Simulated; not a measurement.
# Equation of state of SnS

```yaml
crystal:
  lattice:
    - [0.00000, 2.90000, 2.90000]
    - [2.90000, 0.00000, 2.90000]
    - [2.90000, 2.90000, 0.00000]
  atoms:
    - { symbol: Sn, position: [0.50000, 0.50000, 0.50000] }
    - { symbol: S, position: [0.00000, 0.00000, 0.00000] }
```

The cell is COD entry 1537798, as deposited and not checked against the literature; nothing was relaxed.

No spin–orbit coupling, which matters for the heavy atoms here.

Methods: DFT, PBEsol, all-electron LAPW, scalar-relativistic; DFT, PBEsol, PAW with the program's default frozen-core files, scalar-relativistic.

For LAPW: a Γ-centred 9×9×9 k mesh, Fermi–Dirac smearing of 0.03 eV, basis error target 0.5 meV/atom, no spin polarisation. PAW takes a cutoff of 420 eV at this cell (files made with PBE, cores remade for this functional). The runs share mesh, smearing and spin set-up. Plane-wave (PAW) pressures include the program's estimate of the Pulay term.

The cell above is scaled evenly, with fractional coordinates and shape held.

| V/V(cell) | V (Å³/atom) | P, LAPW (GPa) | P, PAW (GPa) | gap on the k mesh, LAPW (eV) | free energy over the lowest listed, PAW (meV/atom) |
| --- | --- | --- | --- | --- | --- |
| 0.9400 | 22.926 | 2.15 | 2.15 | 0.52 | 4.6 |
| 0.9600 | 23.413 | ? | ? | ? | ? |
| 0.9800 | 23.901 | -0.54 | -0.54 | 0.64 | 0.0 |
| 0.9900 | 24.145 | -1.13 | -1.13 | 0.67 | 1.3 |
| 1.0000 | 24.389 | -1.68 | -1.69 | 0.69 | 3.4 |
| 1.0100 | 24.633 | -2.21 | -2.22 | 0.72 | 6.4 |
| 1.0200 | 24.877 | -2.71 | -2.72 | 0.74 | 10.2 |
| 1.0400 | 25.365 | -3.64 | -3.65 | 0.75 | 19.9 |
| 1.0600 | 25.852 | -4.48 | -4.48 | 0.76 | 32.3 |

(1) Fill in the row V/V(cell) = 0.9600.

(2) What do Birch–Murnaghan fits to the pressures give?

Results:

(1) P, LAPW (GPa) = 0.74, P, PAW (GPa) = 0.73, gap on the k mesh, LAPW (eV) = 0.58, free energy over the lowest listed, PAW (meV/atom) = 0.2.

(2) LAPW: V0 = 23.69 Å³/atom, B0 = 61 GPa, B0′ = 4.2; PAW: V0 = 23.69 Å³/atom, B0 = 61 GPa, B0′ = 4.2.

Time and hardware: 18 timed runs behind this (inputs of 2 atoms) needed 3.2 to 15 s of wall time each (median 10 s), on one thread of Arm Neoverse V1. Launch command: `dft run input.yaml --threads 1 --pin off --max-ram 3072MiB --backend cpu --events-out ev --progress --plain --runs-dir out`. The hosts were shared with other jobs. The program was a development build.
